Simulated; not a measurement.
## AlN (Fm-3m), ideal shear of a crystal plane

Method: DFT PBEsol, scalar-relativistic, plane waves, PAW. Settings: plane waves to 420 eV, k-mesh 9×9×2 (Γ-centred), Gaussian smearing 0.05 eV. No spin polarisation. Energies are free energies at this smearing, counted from the undisturbed cell; pressure is positive in compression.

Reference structure (relaxed at this level; this rock-salt form isn't the usual structure):

```yaml
crystal:
  lattice:
    - [2.02262, -2.02262, 0.00000]
    - [2.02262, 0.00000, -2.02262]
    - [8.09048, 8.09048, 8.09048]
  atoms:
    - { symbol: Al, position: [0.66667, 0.66667, 0.29167] }
    - { symbol: Al, position: [0.00000, 0.00000, 0.12500] }
    - { symbol: Al, position: [0.33333, 0.33333, 0.45833] }
    - { symbol: Al, position: [0.66667, 0.66667, 0.79167] }
    - { symbol: Al, position: [0.00000, 0.00000, 0.62500] }
    - { symbol: Al, position: [0.33333, 0.33333, 0.95833] }
    - { symbol: N, position: [0.00000, 0.00000, 0.37500] }
    - { symbol: N, position: [0.33333, 0.33333, 0.20833] }
    - { symbol: N, position: [0.66667, 0.66667, 0.54167] }
    - { symbol: N, position: [0.00000, 0.00000, 0.87500] }
    - { symbol: N, position: [0.33333, 0.33333, 0.70833] }
    - { symbol: N, position: [0.66667, 0.66667, 0.04167] }
```

The cut lies on the cell's a–b face, a (1 1 1) plane (indices in the standard cell, whose axes needn't be the Cartesian ones shown) of area 7.09 Å², between layers 1.17 Å apart. Vector c is tilted by f times 1·a + 0·b (length 2.860 Å) with the atoms' Cartesian places fixed: one unrelaxed fault a cell. The traction is dγ/du, the slope of γ against the slip u in Å. Some rows repeat others by symmetry and weren't run.

| f | γ (mJ/m²) | traction (GPa) |
| --- | --- | --- |
| 0.0000 | 0 | 0.0 |
| 0.1000 | 496 | 35.8 |
| 0.2000 | 2131 | 79.4 |
| 0.3000 | 4949 | 112.4 |
| 0.4000 | 8023 | 90.0 |
| 0.5000 | 9420 | 0.0 |
| 0.6000 | 8023 | -90.0 |
| 0.7000 | 4949 | -112.4 |
| 0.8000 | 2131 | -79.4 |
| 0.9000 | 496 | -35.8 |

Q: Read off the first barrier and the stress needed to climb it, and compare with Frenkel's sinusoid.

A: The first sampled maximum lies at f = 0.500, a slip of 1.43 Å, with γ ≈ 9420 mJ/m², which stands in for the unstable fault energy γ_us, and the steepest sampled slope before it is 112.4 GPa. A sinusoid γ = γ_us sin²(πu/λ) with its maximum there has λ = 2.86 Å and a largest slope πγ_us/λ = 103.5 GPa (1 mJ/m² per Å = 0.01 GPa). The stand-in is too high: the stress and forces give a traction of 226.8 GPa across the line at this point, so it is no saddle, and slip that bends off the line crosses lower.

Q: Is there a metastable fault on this line?

A: Apart from points where γ returns to about zero, no local minimum shows among the samples, so at this sampling the line offers no fault for a dislocation to split on; a fault can still lie off the line.

The cut is rigid; relaxing the faces lowers these energies and usually the stresses.

Cost: 6 runs of about 2.4 core-minutes in all, on Arm Neoverse V2 (shared hosts).